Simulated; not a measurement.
**Run, ThOs2**

Input file of the program:

```yaml
crystal:
  lattice:
    - [0.0, 3.866882, 3.866882]
    - [3.866882, 0.0, 3.866882]
    - [3.866882, 3.866882, 0.0]
  atoms:
    - { symbol: Os, position: [0.625, 0.625, 0.625] }
    - { symbol: Os, position: [0.125, 0.625, 0.625] }
    - { symbol: Os, position: [0.625, 0.625, 0.125] }
    - { symbol: Os, position: [0.625, 0.125, 0.625] }
    - { symbol: Th, position: [0.0, 0.0, 0.0] }
    - { symbol: Th, position: [0.25, 0.25, 0.25] }
  symmetry: { tolerance: 0.0003 }
kpoints:
  mp_grid: { grid: [8, 8, 8], shift: [0, 0, 0] }
  band_path:
    path:
      - [0.0, 0.0, 0.0]
      - [0.5, 0.0, 0.5]
      - [0.625, 0.25, 0.625]
      - [0.375, 0.375, 0.75]
      - [0.0, 0.0, 0.0]
      - [0.5, 0.5, 0.5]
      - [0.5, 0.25, 0.75]
      - [0.5, 0.0, 0.5]
    npoints: 8
magnetization:
  spin_polarized: false
scf:
  occupations: { method: fermi_dirac }
  lower_state_search: "off"
  max_iter: 200
hamiltonian:
  pseudopotentials: { kind: paw }
  xc: pbe
basis:
  ecutwfc: 420
  fft_grid_basis: typed
output:
  forces: true
  stress: true
  eigenvalues: true
  bader: true
  populations: true
  elf: true
  write_potential: true
  volumetric_format: npy
  dos:
    e_range: [-12, 8]
    de: 0.05
    projected: { site_lists: { Os: [Os], Th: [Th] } }
checkpoint:
  read: saved_state
```

The saved state is an earlier solution for the same cell, perhaps on another mesh. 

Output (shortened):

```
SCF iter   1: F=—  Δρ=9.68e-4  dr2=1.24e-3
SCF iter   2: F=—  Δρ=5.13e-4  dr2=3.19e-4
SCF iter   3: F=—  Δρ=7.77e-5  dr2=1.19e-5
SCF iter   4: F=—  Δρ=2.22e-5  dr2=6.34e-7
SCF iter   5: F=-72007.0126 eV  Δρ=5.06e-6  dr2=4.11e-8
SCF iter   6: F=-72007.0126 eV  Δρ=1.06e-6  dr2=1.77e-9
Free energy (F): -72007.0126 eV
Harris-Foulkes:  -72007.0126 eV  (|F-HF|=6.55e-10)
Internal energy: -72006.8342 eV  (E = F + TS)
E sigma→0 (E₀):  -72006.9234 eV
Entropy (-TS):   -0.1784 eV (-29.735 meV/atom)
Fermi energy:    20.9839 eV
--- Per-component energies (eV) ---
  E_band       = -399.2557
  E_kinetic    = 2703.1048
  E_local      = -5341.8392  (includes V_loc(G=0)·N_el)
  E_nonlocal   = 312.9398
  E_hartree    = 2175.0812
  E_xc         = -1844.8112
  E_vxc        = -1491.7092  (∫ρ·V_xc dr)
  E_paw        = -60145.4993  (= ΣΔE_a)
  E_vpaw       = -931.9123  (= ΣTr[D̂ρ^β])
  E_aug_tail   = -0.0003  (compensation charges beyond the density's cutoff)
  E_ewald      = -9865.8099
  E_smearing   = -0.1784  (= −TS)
--- Stress (GPa, compression-positive) ---
       -0.7315       0.0000       0.0000
        0.0000      -0.7315       0.0000
        0.0000       0.0000      -0.7315
  P = ⅓ Tr σ = -0.7315 GPa (-7.315 kbar)
--- Löwdin populations: 6 sites ---
  site symbol       q [e]
     0     Os     15.7116
     1     Os     15.7116
     2     Os     15.7116
     3     Os     15.7116
     4     Th     12.2973
     5     Th     12.2973
  spilling = 0.0064 (of n_electrons = 88.0000)
--- Bader charges: 6 sites ---
  site symbol  charge [e]  shift [e]
     0     Os     -0.7667     0.0000
     1     Os     -0.7667     0.0000
     2     Os     -0.7667     0.0000
     3     Os     -0.7667     0.0000
     4     Th      1.5335     0.0000
     5     Th      1.5335     0.0000
```

Total energies depend on the potentials used, so only differences within one code and one set of settings carry meaning.

Origin: a database entry at a rescaled volume.

Run time: the run behind this (6 atoms in its input) took 44 s of wall time on one thread (processor not recorded). The program was a development build.
